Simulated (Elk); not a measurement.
CrB₂: levels along high-symmetry lines

```
Cr B
1.0
     2.95929    0.00000    0.00000
    -1.47964    2.56282    0.00000
     0.00000    0.00000    3.03187
Cr B
1 2
Direct
  0.00000 0.00000 0.00000
  0.66667 0.33333 0.50000
  0.33333 0.66667 0.50000
```

Atom numbers follow the list: Cr1, B2, B3.

Structure from Materials Project entry mp-374 (possibly hypothetical), not relaxed further.

Runs of this kind can end on a higher state of the open shell or of the magnetic order, so this needn't be the ground state of the method.

Level of theory: Elk 11.2.3 with local patches, DFT, PBE, all-electron APW+lo, Dirac cores, scalar-relativistic bands.

Numerical set-up: a Γ-centred 11×11×10 k mesh, Fermi–Dirac smearing of 0.0272 eV, R·Kmax = 8 on the mean sphere radius, lmax = 10, spin-polarised from start moments Cr1 up, ending with a cell moment of 0.95 μB; no run of a second program bears this one out, and levels, gaps and moments can depend on Elk's basis and start.

Points in fractions of the reciprocal vectors of this cell: Γ (0, 0, 0), M (0.5, 0, 0), K (0.333, 0.333, 0), A (0, 0, 0.5), L (0.5, 0, 0.5), H (0.333, 0.333, 0.5). The path joins them by straight lines in the order Γ–M–K–Γ–A–L–H–A–L; legs that retrace an earlier one aren't tabulated. Energies are in eV from the Fermi level.

Task: Is there a gap?

Result: none: bands cross the Fermi level, a metal.

Task: List the levels between -8 and 6 eV at the symmetry points.

Result: 
Γ spin-up: -3.96 (×2), -3.74, -2.75, -0.32 (×2), 2.20 (×2), 5.24 (×2)
Γ spin-down: -3.64 (×2), -2.72, -2.65, 0.26 (×2), 2.70 (×2), 5.29 (×2)
M spin-up: -4.18, -4.06, -3.84, -0.70, 0.03, 0.51, 3.47, 5.87
M spin-down: -4.17, -3.79, -3.05, -0.14, 0.90, 1.75, 3.47
K spin-up: -2.89 (×2), -0.58 (×2), -0.55, 5.74 (×2)
K spin-down: -2.55 (×2), 0.13 (×2), 0.84, 5.98 (×2)
A spin-up: -2.02 (×2), -1.65 (×2), -1.01 (×2), -0.50
A spin-down: -1.58 (×2), -1.03 (×2), -0.89 (×2), 1.04
L spin-up: -5.73, -5.16, -4.57, -0.13, 0.18, 2.44, 2.74, 3.42, 5.42
L spin-down: -5.58, -4.80, -4.52, 1.07, 1.54, 2.97, 3.17, 4.04, 5.50
H spin-up: -6.87, -4.57 (×2), -0.18, 2.04 (×2), 2.22 (×2), 5.48
H spin-down: -6.80, -4.34 (×2), 1.50, 2.73 (×2), 2.74 (×2), 5.80

The Elk run behind this (3 atoms in its input) took 5.7 min (wall time) on one thread (processor not recorded).
